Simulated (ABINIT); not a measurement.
A run of ABINIT 10.8.3 (patched build):

run.abi

```
pp_dirpath "./"
pseudos "Br.GGA_PBE-JTH.xml, Mn.GGA_PBE-JTH.xml"

acell 3*1.0 Angstrom
rprim
     3.8200000000     0.0000000000     0.0000000000
    -1.9100000000     3.3082170425     0.0000000000
     0.0000000000     0.0000000000     6.1900000000
ntypat 2
znucl 35 25
natom 3
typat 1 1 2
xred
     0.6666666667     0.3333333333     0.7500000000
     0.3333333333     0.6666666667     0.2500000000
     0.0000000000     0.0000000000     0.0000000000
chkprim 0
chksymtnons 0
tolsym 1.0e-6

ecut 26.0
pawecutdg 48.0
pawxcdev 0

kptopt 1
ngkpt 4 4 2
nshiftk 1
shiftk 0.0 0.0 0.0

ixc -116133

nband 20
occopt 3
tsmear 0.05 eV

nsppol 2
spinat
     0.0000000000     0.0000000000     0.0000000000
     0.0000000000     0.0000000000     0.0000000000
     0.0000000000     0.0000000000     4.0000000000

nstep 100
tolvrs 1.0e-9

iomode 3
prtwf 0
prtden 0
prteig 0
prtebands 0
enunit 1
prtvol 2

ionmov 22
ntime 60
tolmxf 0.0002
optcell 2
dilatmx 1.08
ecutsm 0.5
```

Potentials or basis: JTH PAW PBE v2.0.

Run with:

```console
$ mpirun --bind-to none -np 4 abinit run.abi > log 2>&1
```

Hardware: 4 MPI ranks on Intel(R) Xeon(R) Platinum 8488C (Sapphire Rapids), with other jobs on the host.

**Question.** How long does it take, and how much memory?

**Answer.** It took 4.4 min on 4 MPI ranks on Intel(R) Xeon(R) Platinum 8488C (Sapphire Rapids), with other jobs on the host, peak memory 0.76 GiB a rank. Counts: scf iterations 114, mpi ranks 4, k points 8, bands 20, plane waves 4229, ion steps 7.
